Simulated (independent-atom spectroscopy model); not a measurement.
Calculated thin-foil intensities (RBEB ionisation, xraylib yields and rates) for an ideal detector. Only a fixed set of main lines is modelled (Kα, Kβ; from Sc Lℓ, Lη, Lα, Lβ1-4,6,15, Lγ1-3; from Gd Mα and Mβ, which are rough), and Siegbahn partners within 80 eV are merged at their weighted mean. Lines under 0.5 % are left out. Conditions: 60 keV beam, spectrum up to 20 keV.

Task: Which composition gives this spectrum?

| energy (keV) | relative intensity |
| --- | --- |
| 0.525 | 100.0 |
| 2.422 | 94.0 |
| 2.525 | 47.7 |
| 2.634 | 2.1 |
| 2.806 | 0.64 |
| 2.984 | 57.4 |
| 3.151 | 21.7 |
| 3.223 | 5.3 |
| 3.348 | 5.2 |
| 3.520 | 2.0 |
| 3.747 | 0.95 |
| 9.419 | 2.1 |
| 10.731 | 4.0 |
| 10.839 | 34.9 |
| 12.480 | 0.52 |
| 12.691 | 1.6 |
| 12.976 | 7.5 |
| 13.024 | 12.5 |
| 13.211 | 1.7 |
| 15.248 | 2.6 |

In this model the signal per atom, relative to the largest, is 0.355 for the peak at 0.525, 1.00 for the peak at 2.422, 0.611 for the peak at 2.984.

A. Ag₂BiO₃
B. AgBiO₂
C. AgBiO₃
D. Ag₂Bi₂O₃

Result: C. Assignments: 0.525 O Kα1,2, 2.422 Bi Mα1,2, 2.525 Bi Mβ, 2.634 Ag Lℓ, 2.806 Ag Lη, 2.984 Ag Lα1,2, 3.151 Ag Lβ1, 3.223 Ag Lβ3,4, 3.348 Ag Lβ2,15, 3.520 Ag Lγ1, 3.747 Ag Lγ2,3, 9.419 Bi Lℓ, 10.731 Bi Lα2, 10.839 Bi Lα1, 12.480 Bi Lβ6, 12.691 Bi Lβ4, 12.976 Bi Lβ2,15, 13.024 Bi Lβ1, 13.211 Bi Lβ3, 15.248 Bi Lγ1. Intensity over signal per atom gives O 100.0/0.355 ≈ 280, Bi 94.0/1.00 ≈ 94, Ag 57.4/0.611 ≈ 94, in the ratio 3 : 1 : 1.
